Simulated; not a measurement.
Crystal: Ni.

```xyz
1
Lattice="0.0000 1.7376 1.7376 1.7376 0.0000 1.7376 1.7376 1.7376 0.0000" Properties=species:S:1:pos:R:3 pbc="T T T"
Ni    0.0000    0.0000    0.0000
```

Program: an electronic-structure code. Alike in all runs: task band structure; potentials or basis all-electron LAPW, scalar-relativistic; spin collinear, ferromagnetic start; cell as given; k mesh 13 × 13 × 13; cutoff (eV) 320; smearing fermi-dirac 0.05 eV; basis error allowed 0.001 eV/atom.

Question: Order these runs on this cell by their pressure, lowest first.
A. level PBE
B. level r2SCAN
C. level LDA

Answer: C (-10.3 GPa), B (0.2 GPa), A (8.1 GPa).

Timing: 3 timed runs behind this took 9 to 26 s of wall time each, on 2 threads of Arm Neoverse V1 or Arm Neoverse V2. The hosts were shared, so the times are rough. The program was a development build.
